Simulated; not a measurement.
Frozen normal mode in InGa3N4

Computed with DFT PBEsol, scalar-relativistic, plane waves, PAW. Settings: plane waves to 420 eV, k-mesh 12×12×4 (Γ-centred), Gaussian smearing 0.05 eV. No spin polarisation. Energies are free energies at this smearing, counted from the undisturbed cell; pressure is positive in compression.

Reference structure (relaxed at this level; it needn't be the usual structure):

```
In Ga N
1.0
     3.26399    0.00000    0.00000
    -1.63199    2.82670    0.00000
     0.00000    0.00000   10.71344
In Ga N
1 3 4
Direct
  0.00000 0.00000 0.99786
  0.66667 0.33333 0.25936
  0.66667 0.33333 0.73802
  0.00000 0.00000 0.49855
  0.66667 0.33333 0.07984
  0.66667 0.33333 0.55610
  0.00000 0.00000 0.31671
  0.00000 0.00000 0.79536
```

A zone-centre mode of this cell is frozen in: each atom moves by x times its row below, so x is the largest displacement.
```
atom ux uy uz
 In1  -0.305  0.000  0.000
 Ga2   1.000  0.000  0.000
 Ga3  -0.900  0.000  0.000
 Ga4   0.383  0.000  0.000
  N5  -0.221  0.000  0.000
  N6   0.261  0.000  0.000
  N7   0.903  0.000  0.000
  N8  -0.849  0.000  0.000
```

Over the sampled range (-0.3000 to 0.2625), is the undisturbed cell the lowest point?

Yes, every other sampled point lies higher. The harmonic wavenumber of this mode is 98 cm⁻¹ (no LO–TO term).

Does the gap on the k-mesh survive along the scan?

It is 0.68 eV in the undisturbed cell and stays between 0.54 and 0.68 eV.

The scan:

```csv
x (Å),ΔE (meV/cell)
-0.3000,273.7
-0.1500,68.0
0.0000,0.0
0.0750,17.0
0.2250,153.4
0.2625,209.2
```

Run times: 6 of the runs behind this (PBEsol single point; inputs of 8 atoms) needed 21 to 71 s of wall time each (median 69 s), on 2 threads of Arm Neoverse V1. Launch command: `dft run input.yaml --threads 2 --pin off --max-ram 5120MiB --backend cpu --events-out ev --progress --plain --runs-dir out`. The hosts were shared, so the times are rough. The program was a development build.
